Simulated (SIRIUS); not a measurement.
**LiO under changes of volume**

One of the cells (8.339 Å³/atom); the others are scaled copies at fixed shape and fractional positions:

```xyz
2
Lattice="2.5549 0.0000 0.0000 0.0000 2.5549 0.0000 0.0000 0.0000 2.5549" Properties=species:S:1:pos:R:3 pbc="T T T"
O     0.0000    0.0000    0.0000
Li    1.2775    1.2775    1.2775
```

The cell comes from a database or a generator and needn't be the stable form of this composition.

- Program: SIRIUS 7.10.0
- Functional: PBE
- Potentials or basis: PseudoDojo 0.4.1 PBE standard (scalar relativistic)
- Cutoff: 1152 eV
- Density cutoff: 4606 eV
- k mesh: 10 × 10 × 10
- Occupations: fermi-dirac, width 0.05 eV
- Spin: no spin polarisation

| volume (Å³/atom) | energy over the lowest point (meV/atom) | pressure (GPa) |
| --- | --- | --- |
| 7.685 | 0.00 | 0.5 |
| 7.848 | ? | ? |
| 8.012 | 2.81 | -3.0 |
| 8.339 | 12.00 | -5.8 |
| 8.502 | 18.56 | -7.0 |
| 8.666 | 26.27 | -8.0 |

Problem. What does the run at 7.848 Å³/atom give?

Solution. Energy over the lowest point 0.52 meV/atom; pressure -1.4 GPa.

Worked out: A Birch-Murnaghan fit of order 3 (a polynomial in V^(-2/3)) to the other rows has its minimum at 7.72 Å³/atom with B0 = V·E''(V) = 90 GPa and B' = 4.5. It gives 0.51 meV/atom at 7.848 Å³/atom, against the run's 0.52, and -dE/dV = -1.4 GPa, against -1.4.

Energies are extrapolated to zero smearing.

Caveats: an odd number of electrons without spin polarisation forces a metal; a magnetic or distorted state may lie lower.

Run times: 6 timed runs behind this (PBE single point; inputs of 2 atoms) took 13 to 15 s of wall time each (median 14 s), on one thread of Arm Neoverse V1. The hosts were shared with other jobs.
